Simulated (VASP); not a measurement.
Here is a VASP 6.6.1 calculation.

File POSCAR:

```
IrOs
1.0
    2.7436214800      0.0000000000      0.0000000000
   -1.3718107400      2.3760459000      0.0000000000
    0.0000000000      0.0000000000      4.3608830100
Os Ir
1 1
Direct
    0.3333333333      0.6666666667      0.0000000000
    0.6666666667      0.3333333333      0.5000000000
```

Contents of INCAR.step1:

```
SYSTEM = IrOs
ALGO = Normal
EDIFF = 1E-4
ENCUT = 520
GGA = PE
ISMEAR = 1
ISYM = 0
LASPH = .True.
LCHARG = .False.
LREAL = .False.
LWAVE = .True.
NBANDS = 16
NELM = 100
PREC = Accurate
SIGMA = 0.05
```

Contents of INCAR.step2:

```
SYSTEM = IrOs
ALGO = Normal
EDIFF = 1E-6
ENCUT = 520
ISIF = 2
ISMEAR = 1
ISTART = 1
ISYM = 0
LASPH = .True.
LCHARG = .True.
LELF = .True.
LMIXTAU = .True.
LREAL = .False.
LVHAR = .True.
LWAVE = .False.
METAGGA = R2SCAN
NBANDS = 16
NELM = 100
PREC = Accurate
SIGMA = 0.05
```

Contents of KPOINTS:

```
Automatic mesh
0
Gamma
  10 10 5
  0.5 0.5 0
```

Potentials or basis: VASP PAW PBE potentials, release 64 (Os, Ir).

Launch:

```sh
$ cat potpaw_PBE.64/Os/POTCAR potpaw_PBE.64/Ir/POTCAR > POTCAR
$ cp INCAR.step1 INCAR
$ mpirun -np 1 vasp_std > vasp.out
$ cp INCAR.step2 INCAR
$ mpirun -np 1 vasp_std > vasp.out
```

(1) Estimate the band gap on the k mesh.

(2) Estimate the pressure.

Results:

(1) none (metal or under the smearing width).

(2) -1.3 GPa.

Caveat: the PAW data sets were made with another functional, which shifts forces and pressure a little.

The r2SCAN single point behind this (2 atoms in its input) took 10 min (wall time) on one MPI rank of Intel Xeon Platinum 8488C (Sapphire Rapids). The host was shared with other jobs.
